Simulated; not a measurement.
## YNi2Ge2 under changes of volume

One of the cells (15.891 Å³/atom); the others are scaled copies at fixed shape and fractional positions:

```
CELL_PARAMETERS angstrom
-2.02350 2.02350 4.85139
2.02350 -2.02350 4.85139
2.02350 2.02350 -4.85139
ATOMIC_POSITIONS crystal
Y 0.00000 0.00000 0.00000
Ge 0.37063 0.37063 0.00000
Ge 0.62937 0.62937 0.00000
Ni 0.75000 0.25000 0.50000
Ni 0.25000 0.75000 0.50000
```

The cell comes from a database or a generator and needn't be the stable form of this composition.

* Program: an electronic-structure code
* Functional: PBE
* Potentials or basis: built-in PAW
* Cutoff: 420 eV (not typed: the program's choice for these potentials)
* k mesh: 9 × 9 × 9
* Occupations: fermi-dirac, width 0.05 eV
* Spin: collinear spin, ferromagnetic start
* Starting moments: [0.0, 0.0, 0.0, 1.0, 1.0] μB

```tsv
volume (Å³/atom)	energy over the lowest point (meV/atom)	pressure (GPa)	largest force (eV/Å)
14.938	50.50	13.0	0.467
15.256	28.35	9.4	0.350
15.574	13.01	6.2	0.243
15.891	?	?	?
16.209	0.00	0.7	0.055
16.527	1.13	-1.7	0.028
16.845	6.66	-3.8	0.105
```

Task: What does the run at 15.891 Å³/atom give?

Result: Energy over the lowest point 3.77 meV/atom; pressure 3.3 GPa; largest force 0.145 eV/Å.

Worked out: A Birch-Murnaghan fit of order 3 (a polynomial in V^(-2/3)) to the other rows has its minimum at 16.29 Å³/atom with B0 = V·E''(V) = 123 GPa and B' = 4.5 at fixed shape and positions, which overstates the stiffness. It gives 3.79 meV/atom at 15.891 Å³/atom, against the run's 3.77, and -dE/dV = 3.2 GPa, against 3.3.

Energies are extrapolated to zero smearing.

Caveats: the starting moments weren't kept.

Cost: 7 timed runs behind this (PBE single point; inputs of 5 atoms) needed 28 to 37 s of wall time each (median 36 s), on 2 threads of Arm Neoverse V1. Launch command: `dft run input.yaml --threads 2 --pin off --max-ram 5120MiB --backend cpu --events-out ev --progress --plain --runs-dir out`. The hosts were shared with other jobs. The program was a development build.
